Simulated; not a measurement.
Input and command of a plane-wave DFT calculation:

```yaml
crystal:
  lattice:
    - [0.0, 4.5251819556, 4.5251819556]
    - [4.5251819556, 0.0, 4.5251819556]
    - [4.5251819556, 4.5251819556, 0.0]
  atoms:
    - { symbol: Mg, position: [0.75, 0.75, 0.75] }
    - { symbol: Mg, position: [0.5, 0.5, 0.5] }
    - { symbol: In, position: [0.625, 0.125, 0.125] }
    - { symbol: In, position: [0.125, 0.125, 0.125] }
    - { symbol: In, position: [0.125, 0.625, 0.125] }
    - { symbol: In, position: [0.125, 0.125, 0.625] }
    - { symbol: O, position: [0.3690816856, 0.3690816856, 0.3690816856] }
    - { symbol: O, position: [0.3572450567, 0.8809183144, 0.8809183144] }
    - { symbol: O, position: [0.8809183144, 0.8809183144, 0.3572450567] }
    - { symbol: O, position: [0.8809183144, 0.3572450567, 0.8809183144] }
    - { symbol: O, position: [0.3690816856, 0.3690816856, 0.8927549433] }
    - { symbol: O, position: [0.3690816856, 0.8927549433, 0.3690816856] }
    - { symbol: O, position: [0.8809183144, 0.8809183144, 0.8809183144] }
    - { symbol: O, position: [0.8927549433, 0.3690816856, 0.3690816856] }
basis:
  ecutwfc: 420
kpoints:
  mp_grid: { grid: [6, 6, 6] }
hamiltonian:
  xc: pbe
  dispersion: d3bj
scf:
  occupations: { method: gaussian, width: 0.02 }
output:
  forces: true
  stress: true
  eigenvalues: true
  write_density: true
  write_potential: true
  elf: true
  volumetric_format: npy
relax:
  adjacent_minimum: "off"
  f_tol: 0.005
  max_steps: 50
  cell: { stress_tol: 0.05 }
```

```bash
dft run input.yaml --threads 4 --pin off --max-ram 10240MiB --backend cpu --events-out ev --progress --plain --runs-dir out
```

Processor: AMD EPYC (Zen 3), 4 threads, on a host shared with other jobs.

How long does it run, and how much memory does it take?

About 44 s on 4 threads of AMD EPYC (Zen 3), with other jobs on the host, peak memory 0.78 GiB. It solves 74 bands at 16 k points (the mesh reduced by the symmetry that the task leaves, which can be less than the crystal's) with about 3527 plane waves (on the last cell), in 35 SCF iterations over 7 ionic steps.
